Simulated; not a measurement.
# TiPd under changes of volume

One of the cells (16.079 Å³/atom); the others are scaled copies at fixed shape and fractional positions:

```
Pd Ti
1.0
     3.18000    0.00000    0.00000
     0.00000    3.18000    0.00000
     0.00000    0.00000    3.18000
Pd Ti
1 1
Cartesian
  0.0000 0.0000 0.0000
  1.5900 1.5900 1.5900
```

| Item | Value |
| --- | --- |
| Program | unnamed code |
| Functional | r2SCAN |
| Potentials or basis | built-in PAW |
| Cutoff | 500 eV (not typed: the program's choice for these potentials) |
| k mesh | 8 × 8 × 8 |
| Occupations | fermi-dirac, width 0.05 eV |
| Spin | no spin polarisation |

```tsv
volume (Å³/atom)	energy over the lowest point (meV/atom)	pressure (GPa)
15.114	?	?
15.436	2.69	3.2
15.757	0.00	-0.4
16.079	3.97	-3.5
16.400	13.97	-6.3
16.722	29.30	-8.9
17.043	49.38	-11.1
```

Question: What does the run at 15.114 Å³/atom give?

Answer: Energy over the lowest point 12.94 meV/atom; pressure 7.1 GPa.

Worked out: A Birch-Murnaghan fit of order 3 (a polynomial in V^(-2/3)) to the other rows has its minimum at 15.72 Å³/atom with B0 = V·E''(V) = 165 GPa and B' = 4.5. It gives 12.92 meV/atom at 15.114 Å³/atom, against the run's 12.94, and -dE/dV = 7.1 GPa, against 7.1.

Energies are extrapolated to zero smearing.

Caveats: the PAW data sets come from PBE, with cores solved anew for the run's functional, which leaves a small shift of forces and pressure.

Run times: 7 timed runs behind this (r2SCAN single point; inputs of 2 atoms) needed 1.7 to 2.2 s of wall time each (median 1.8 s), on 2 threads of Arm Neoverse V1. Launch command: `dft run input.yaml --threads 2 --pin off --max-ram 5632MiB --backend cpu --events-out ev --progress --plain --runs-dir out`. The hosts were shared, and the program was a development build.
